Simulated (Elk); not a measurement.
**Si: equation of state with PBEsol**

The system is Si.

```
Si
1.0
     2.62054    0.00000    0.00000
    -1.31027    2.26946    0.00000
     0.00000    0.00000    2.46635
Si
1
Direct
  0.00000 0.00000 0.00000
```

This isn't the form of Si at room conditions, which is diamond.

```json
{
 "Program": "Elk 11.2.3 (patched build)",
 "Task": "equation of state",
 "Functional": "PBEsol",
 "Potentials or basis": "APW+lo converged",
 "rgkmax": "10",
 "k mesh": "12 × 12 × 11",
 "Occupations": "fermi-dirac, width 0.05 eV",
 "Spin": "no spin polarisation"
}
```

```
Equilibrium volume                        : 14.74 Å³/atom
Bulk modulus at fixed shape and positions : 117 GPa
Pressure derivative of the bulk modulus   : 4.5
```

Energy against volume, from the lowest point:
```
volume (Å³/atom)  energy (meV/atom)
          13.788              25.31
          14.081              11.62
          14.375               3.37
          14.668               0.00
          14.961               1.01
          15.255               5.95
          15.548              14.38
```

All runs of the series together: 2.8 min on 2 threads of Arm Neoverse V2 (shared host).

Caveat: the cell was scaled at fixed shape and fractional positions, which overstates the stiffness of a crystal with free parameters, most of all of layers and chains.
